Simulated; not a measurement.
# Structure relaxation of ZnGeP2

Theory: DFT PBE, scalar-relativistic, plane waves, PAW. Cutoff 420 eV, Γ-centred k mesh, Gaussian smearing, no spin polarisation in the final step.

The start is a database structure of ZnGeP2, space group I-42d (No. 122).

```xyz
8
Lattice="-2.7300 2.7300 5.3800 2.7300 -2.7300 5.3800 2.7300 2.7300 -5.3800" Properties=species:S:1:pos:R:3 pbc="T T T"
Zn    0.0000    0.0000    0.0000
Zn    0.0000    2.7300    2.6900
Ge    0.0000    0.0000    5.3800
Ge    2.7300    0.0000    2.6900
P     1.4414    1.3650    1.3450
P     1.3650    4.0186   -1.3450
P     1.2886    1.3650    6.7250
P     1.3650   -1.2886    4.0350
```

Steps on the 4×4×4 mesh (8 atoms). 4 of 4 steps are shown, and the free energy counts from the last. Trial steps that were taken back and renewals of the plane-wave basis can be among the rows.

```tsv
step	ΔF (meV/atom)	V (Å³/atom)	P (GPa)	largest force component (eV/Å)
1	12.9	20.05	2.28	0.702
2	1.4	20.38	0.56	0.203
3	0.1	20.50	-0.02	0.019
4	0.0	20.50	-0.02	0.019
```

A final relaxation ran on a 8×8×8 mesh. The relaxed crystal, I-42d (No. 122):

```cif
data_structure
_symmetry_space_group_name_H-M 'I-42d'
_symmetry_Int_Tables_number 122
_cell_length_a 5.5010
_cell_length_b 5.5010
_cell_length_c 10.8419
_cell_angle_alpha 90.000
_cell_angle_beta 90.000
_cell_angle_gamma 90.000
_cell_volume 328.08
loop_
_atom_site_label
_atom_site_type_symbol
_atom_site_symmetry_multiplicity
_atom_site_Wyckoff_symbol
_atom_site_fract_x
_atom_site_fract_y
_atom_site_fract_z
_atom_site_occupancy
Zn1 Zn 4 a 0.00000 0.00000 0.00000 1
Ge1 Ge 4 b 0.50000 0.50000 0.00000 1
P1 P 8 d 0.25352 0.25000 0.12500 1
```

```json
{
 "Volume per atom": "20.51 Å³",
 "Density": "4.05 g/cm³",
 "Energy over the elements": "-0.235 eV/atom",
 "Gap on the 8×8×8 mesh": "1.14 eV"
}
```

Formation energies are uncorrected and refer to the elements' standard structures at the same level.

The final run used a 8×8×8 mesh on its 8-atom cell and 0.02 eV smearing.

Symmetry constrained the relaxation, so the result can be a saddle point.

Cost: 3 runs of about 3.8 core-minutes in all, on Arm Neoverse V1 (shared hosts).